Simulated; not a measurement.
Al2Cu (Khatyrkite):

```
CELL_PARAMETERS angstrom
-3.03350 3.03350 2.43850
3.03350 -3.03350 2.43850
3.03350 3.03350 -2.43850
ATOMIC_POSITIONS crystal
Cu 0.25000 0.25000 0.00000
Cu 0.75000 0.75000 0.00000
Al 0.34190 0.15810 0.50000
Al 0.84190 0.34190 0.18380
Al 0.65810 0.84190 0.50000
Al 0.15810 0.65810 0.81620
```

Base run:

| Property | Result |
| --- | --- |
| Program | unnamed code |
| Functional | PBEsol |
| Potentials or basis | all-electron LAPW, scalar-relativistic |
| Cutoff | 305 eV |
| Density cutoff | 1219 eV |
| Basis error allowed | 0.002 eV/atom |
| k mesh | 7 × 7 × 7 |
| Occupations | fermi-dirac, width 0.05 eV |
| Spin | no spin polarisation |

Its results: pressure -3.5 GPa; largest force 0.069 eV/Å.

Problem. After a change of settings the same cell gave: pressure -6.4 GPa; largest force 0.102 eV/Å. Which change was it?
A. basis error allowed from 0.002 eV/atom to 0.001 eV/atom
B. functional from PBEsol to LDA
C. functional from PBEsol to r2SCAN

Solution. B.

LDA binds more tightly than PBEsol, so the same cell stands under less pressure.

Not every run made on this cell is shown here.

Wall times with 6 atoms in the input: PBEsol single point, 22 s; PBEsol band structure, 24 s; PBE band structure, 24 s; LDA band structure, 25 s; r2SCAN band structure, 26 s. They ran on 4 threads of Arm Neoverse V1. This isn't a like-for-like benchmark. The hosts were shared, so the times are rough. The program was a development build.
